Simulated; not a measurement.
**All-electron card of FeCl2**

```yaml
crystal:
  lattice:
    - [1.78950, 1.03317, 5.84533]
    - [-1.78950, 1.03317, 5.84533]
    - [0.00000, -2.06634, 5.84533]
  atoms:
    - { symbol: Fe, position: [0.00000, 0.00000, 0.00000] }
    - { symbol: Cl, position: [0.25000, 0.25000, 0.25000] }
    - { symbol: Cl, position: [0.75000, 0.75000, 0.75000] }
```

Atom numbers follow the list: Fe1, Cl2, Cl3.

The cell comes from COD entry 9009128, which wasn't checked; take it as a given geometry. It differs from other determinations.

Semilocal functionals without U often leave such compounds metallic or with too small a gap, and the real magnetic order may differ.

Other magnetic orders may lie lower; this is the state that the run reached.

Methods: DFT, PBE, all-electron LAPW, scalar-relativistic; DFT, PBE, PAW with the program's default frozen-core files, scalar-relativistic; DFT, PBE, all-electron PAW with datasets made for the crystal, scalar-relativistic.

For LAPW: a Γ-centred 11×11×11 k mesh, Fermi–Dirac smearing of 0.05 eV, basis error target 0.5 meV/atom, spin-polarised from start moments Fe1 3 μB. PAW takes a cutoff of 420 eV at this cell. The crystal-made all-electron datasets (AE datasets) take a cutoff of 260 eV at this cell. The runs share mesh, smearing and spin set-up. Values come from LAPW unless marked.

```
Löwdin charges (with 0.17 e of the cell spilling out of the atomic basis, so their sizes and signs hang on that basis) : Fe1 1.07, Cl2 -0.45 e
Moment of the cell                                                                                                     : 4.00 μB
Density of states at the Fermi level (0.2 eV bin)                                                                      : 2.52 states/eV per cell
Pressure at this cell                                                                                                  : -2.71 GPa
Contact hyperfine fields (crystal-made datasets)                                                                       : Fe1 -24.4, Cl2 8.0 T, core polarisation included, positive along the moment of the spin-up electrons
Largest force                                                                                                          : 0.756 eV/Å on Cl2
Bader charges (from the PAW run)                                                                                       : Fe1 +1.23, Cl2 -0.61 e
Stress xx, yy, zz (compression positive)                                                                               : -2.73, -2.73, -2.67 GPa
Volume per atom                                                                                                        : 21.61 Å³
```

Q: Give the computed value. Moments in the spheres.

A: Fe1 3.62, Cl2 0.15 μB.

Q: Predict this quantity. Band gap.

A: None at this level of theory (metallic, semimetallic, or a small gap that the functional closes).

Timing: 3 timed runs behind this (inputs of 3 atoms) took 76 s to 3.2 min of wall time each, on one thread (processor not recorded). The program was a development build.
